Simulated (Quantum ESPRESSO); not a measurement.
BaO:

```
Ba O
1.0
     0.00000    2.75000    2.75000
     2.75000    0.00000    2.75000
     2.75000    2.75000    0.00000
Ba O
1 1
Cartesian
  0.0000 0.0000 0.0000
  2.7500 2.7500 2.7500
```

- Program: Quantum ESPRESSO 7.5
- Task: phonons
- Functional: RPBE
- Potentials or basis: PseudoDojo 0.5 SR PBE stringent
- Cutoff: 1252 eV
- Density cutoff: 5007 eV
- k mesh: 4 × 4 × 4, shifted
- Occupations: fermi-dirac, width 0.05 eV
- Spin: no spin polarisation
- Mixing beta: 0.5
- Most SCF iterations: 120
- SCF threshold: 4e-10 Ry

The first run showed a gap, so the response started from a second, tighter run with fixed occupations.

At Γ the optical frequencies without the macroscopic field are 105 105 105 cm⁻¹, at a pressure of 5.1 GPa.

Question: How do the modes respond when the cell is scaled evenly, at fixed shape?

Answer: The highest of these modes has a Grüneisen parameter of 5.51 and moves by +6.8 cm⁻¹ per GPa. None of the listed modes softens on compression. The pressures give a bulk modulus of about 85 GPa.

Frequencies at 99 % and 101 % of the volume (pressures 6.0 and 4.3 GPa), ions relaxed:
| mode | 99 % (cm⁻¹) | 101 % (cm⁻¹) | Grüneisen parameter |
| --- | --- | --- | --- |
| 4 | 110.8 | 99.2 | 5.51 |
| 5 | 110.8 | 99.2 | 5.51 |
| 6 | 110.8 | 99.2 | 5.51 |

Modes are matched by their order; those that don't vary smoothly over the three volumes are left out.

Caveat: the k mesh is coarse; the potentials were made for another functional, which shifts forces and pressure; the cell is more than 3 GPa from zero pressure, which shifts response properties.

Cost: the RPBE phonon run behind this took 4.1 min on one thread of AMD EPYC 9R14 (Zen 4). The host was shared with other jobs.
